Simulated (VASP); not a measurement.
Input of a VASP 6.6.1 run:

The input INCAR:

```
SYSTEM = TiS3
PREC = Accurate
ENCUT = 600
EDIFF = 1E-6
ISMEAR = -1
SIGMA = 0.05
LREAL = .FALSE.
LASPH = .TRUE.
NELM = 80
ALGO = Normal
ISIF = 3
LWAVE = .FALSE.
LCHARG = .FALSE.
GGA = PS
IBRION = 2
NSW = 60
EDIFFG = -0.01
PSTRESS = 100
```

The input KPOINTS:

```
regular mesh
0
G
  5 6 3
  0 0 0
```

File POSCAR:

```
TiS3
1.0
    4.9476000000      0.0000000000      0.0000000000
    0.0000000000      3.3787000000      0.0000000000
   -1.1595383790      0.0000000000      8.6707107643
Ti S
2 6
Direct
    0.7128000000      0.7500000000      0.8490000000
    0.2872000000      0.2500000000      0.1510000000
    0.1117000000      0.7500000000      0.3270000000
    0.8883000000      0.2500000000      0.6730000000
    0.2399000000      0.7500000000      0.9486000000
    0.7601000000      0.2500000000      0.0514000000
    0.5386000000      0.7500000000      0.3236000000
    0.4614000000      0.2500000000      0.6764000000
```

Potentials or basis: VASP PAW PBE potentials, release 64 (Ti_sv, S).

Run with:

```bash
$ cat potpaw_PBE.64/Ti_sv/POTCAR potpaw_PBE.64/S/POTCAR > POTCAR
$ mpirun -np 1 vasp_std > vasp.out
```

(1) What does it give for the band gap on the k mesh?

(2) What does it give for the space group after relaxing (to 0.05 Å)?

(3) Estimate the relaxed volume.

## Answers

(1) none (metal or under the smearing width).

(2) P2_1/m (No. 11).

(3) 15.41 Å³/atom.

Caveat: the cell is relaxed towards a set pressure, so the enthalpy falls and the energy may rise; the PAW data sets were made with another functional, which shifts forces and pressure a little; this functional lacks dispersion, which binds the layers, so the pressure and a relaxed spacing across them are unreliable.

The PBEsol cell relaxation behind this (8 atoms in its input) needed 38 min of wall time on one MPI rank of Intel Xeon 6975P-C (Granite Rapids). The host was shared with other jobs.
